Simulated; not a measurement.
**Strain response of BeSe**

Theory: DFT r2SCAN, scalar-relativistic, plane waves, PAW. (500 eV cutoff, 6×6×6 k-mesh, Gaussian smearing of 0.02 eV, no spin polarisation)

The relaxed crystal:

```
Be Se
1.0
     2.58148    2.58148    0.00000
    -2.58148    2.58148    0.00000
     0.00000    0.00000    5.16297
Be Se
2 2
Direct
  0.00000 0.00000 0.00000
  0.50000 0.50000 0.50000
  0.50000 0.00000 0.75000
  0.00000 0.50000 0.25000
```

Deformation: shear that moves c along a by the strain times its height over the a-b plane, the cell held and the atoms relaxed, all within the symmetry that the strain leaves. Energies are extrapolated to zero smearing. Gaps are generalised Kohn–Sham gaps, read on the k-mesh where the zone wasn't searched.

```tsv
strain (%)	ΔE (meV/atom)	a (Å)	b (Å)	c (Å)	gap (eV)
+0.0	0.0	3.651	3.651	5.163	3.13
+2.0	1.5	3.651	3.651	5.164	3.04
+4.0	6.0	3.651	3.651	5.167	2.94
+6.0	13.6	3.651	3.651	5.172	2.83
+8.0	24.1	3.651	3.651	5.179	2.71
```

(1) What stiffness (1/V) d²E/dε² at zero strain does a cubic fit over all points give?

Answers

(1) A cubic fit gives (1/V) d²E/dε² = 71 GPa at zero strain (the shear constant for this plane and direction).

Cost: 9 of the runs behind this (inputs of 4 atoms) needed 24 s to 3.1 min of wall time each (median 2.3 min), on one thread (processor not recorded). For example: r2SCAN single point, 24 s; r2SCAN relaxation (4 runs), 2.7 to 3.1 min each. The times give a sense of scale, and aren't a controlled comparison. The program was a development build.
